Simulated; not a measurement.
Crystal: Pb.

```
CELL_PARAMETERS angstrom
-1.97966 1.97966 1.97966
1.97966 -1.97966 1.97966
1.97966 1.97966 -1.97966
ATOMIC_POSITIONS crystal
Pb 0.00000 0.00000 0.00000
```

This isn't the form of Pb at room conditions, which is fcc.

Base run:

```yaml
Program: an electronic-structure code
Functional: LDA
Potentials_or_basis: all-electron LAPW, scalar-relativistic
Cutoff: 163 eV
Density_cutoff: 651 eV
Basis_error_allowed: 0.001 eV/atom
k_mesh: 9 × 9 × 9
Occupations: fermi-dirac, width 0.05 eV
Spin: no spin polarisation
```

Its results: pressure -3.4 GPa.

The run is repeated on the same cell with these changes: functional from LDA to r2SCAN. What comes out?

Pressure -0.4 GPa.

Not every run made on this cell is shown here.

Run times: of two timed runs behind this, the shorter needed 4.5 s of wall time and the longer 5.7 s, on one thread of Intel Xeon Platinum 8488C (Sapphire Rapids). The hosts were shared with other jobs. The program was a development build.
